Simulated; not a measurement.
**FeCO₃: relaxation**

The input file (plane waves):

```yaml
crystal:
  lattice:
    - [2.19360052, 1.26647598, 4.21236711]
    - [-2.19360052, 1.26647598, 4.21236711]
    - [0.0, -2.53295197, 4.21236711]
  atoms:
    - { symbol: Fe, position: [0.0, 0.0, 0.0] }
    - { symbol: Fe, position: [0.5, 0.5, 0.5] }
    - { symbol: C, position: [0.25, 0.25, 0.25] }
    - { symbol: C, position: [0.75, 0.75, 0.75] }
    - { symbol: O, position: [0.5404, 0.9596, 0.25] }
    - { symbol: O, position: [0.25, 0.5404, 0.9596] }
    - { symbol: O, position: [0.9596, 0.25, 0.5404] }
    - { symbol: O, position: [0.4596, 0.0404, 0.75] }
    - { symbol: O, position: [0.75, 0.4596, 0.0404] }
    - { symbol: O, position: [0.0404, 0.75, 0.4596] }
kpoints:
  mp_grid: { grid: [5, 5, 5], shift: [0, 0, 0] }
magnetization:
  spin_polarized: true
scf:
  occupations: { method: fermi_dirac }
  lower_state_search: "off"
hamiltonian:
  pseudopotentials: { kind: paw }
  xc: pbe
  hubbard:
    projectors: all-electron-ortho-atomic
    sites: [{ species: Fe, l: d, u_eff: 1.56 }]
basis:
  ecutwfc: 420
  fft_grid_basis: typed
relax:
  max_steps: 60
  cell: { p_target: 0.0 }
output:
  forces: true
  stress: true
  eigenvalues: true
  bader: true
  populations: true
  elf: true
  write_potential: true
  volumetric_format: npy
  dos:
    e_range: [-12, 8]
    de: 0.05
    projected: { site_lists: { C: [C], Fe: [Fe], O: [O] } }
  write_density: true
checkpoint:
  read: saved_state
```

The command:

```bash
dft run input.yaml --threads 2 --pin off --max-ram 4096MiB --backend cpu --events-out ev --progress --plain --runs-dir out
```

Origin of the cell: a database entry, scaled a little.

The smearing width isn't typed, so it takes its default of 0.1 eV.

The saved state is a converged single point of the same cell.

Steps («new basis» is an SCF on plane waves selected anew at the same cell):

```
step  ΔF (meV/atom)  max force component (eV/Å)  P (GPa)  volume (Å³)  SCF iterations   step was
   1            0.0                       0.022    44.61        70.22               8   accepted
   2         -106.3                       0.390    19.96        75.72               8   accepted
   3         -144.5                       0.334     2.80        81.29               8   accepted
   4         -145.9                       0.138    -0.03        82.58               8   accepted
   5         -145.9                       0.054     0.28        82.73               5   accepted
   6         -145.9                       0.001     0.00        82.74               4   accepted
   7         -171.3                       0.005     4.03        82.74               9  new basis
   8         -174.1                       0.003     1.08        84.44               7   accepted
   9         -174.5                       0.013    -0.04        85.31               7   accepted
  10         -174.5                       0.031     0.13        85.33               5   accepted
  11         -174.5                       0.000     0.00        85.34               4   accepted
  12         -176.8                       0.000     0.09        85.34               8  new basis
  13         -176.8                       0.001     0.00        85.46               5   accepted
  14         -176.9                       0.001     0.01        85.46               6  new basis
  15         -176.9                       0.000     0.00        85.47               5   accepted
  16         -176.9                       0.000     0.00        85.47               5  new basis
```

The starting structure.

Space group R-3c (No. 167); the run's cell has a = 4.915 Å, b = 4.915 Å, c = 4.915 Å, α = 53.01°, β = 53.01°, γ = 53.01°. Shortest distances: C–O 1.27 Å, Fe–O 1.89 Å, O–O 2.21 Å, C–Fe 2.74 Å, C–C 3.29 Å, Fe–Fe 3.29 Å.

After:

Space group R-3c (No. 167); the run's cell has a = 5.442 Å, b = 5.442 Å, c = 5.442 Å, α = 49.43°, β = 49.43°, γ = 49.43°. Shortest distances: C–O 1.29 Å, Fe–O 2.03 Å, O–O 2.24 Å, C–Fe 2.88 Å, C–C 3.55 Å, Fe–Fe 3.55 Å.

```
CELL_PARAMETERS angstrom
2.27529 1.31364 4.76615
-2.27529 1.31364 4.76615
0.00000 -2.62727 4.76615
ATOMIC_POSITIONS crystal
Fe 0.00000 0.00000 0.00000
Fe 0.50000 0.50000 0.50000
C 0.25000 0.25000 0.25000
C 0.75000 0.75000 0.75000
O 0.53454 0.96546 0.25000
O 0.25000 0.53454 0.96546
O 0.96546 0.25000 0.53454
O 0.46546 0.03454 0.75000
O 0.75000 0.46546 0.03454
O 0.03454 0.75000 0.46546
```

```
Free energy lowered by  : 176.9 meV/atom
Volume change           : 21.73 %
Final pressure          : 0.00 GPa
Relaxation steps listed : 16
Gap on the mesh         : 1.67 eV
```

Caveats: spin is on but no moment was typed; the relaxation held the start's symmetry, so the end may be a saddle point.

Time: 91 s on 2 threads of Intel(R) Xeon(R) Platinum 8488C (Sapphire Rapids), on a shared host, peak memory 0.6 GiB, from a saved density.
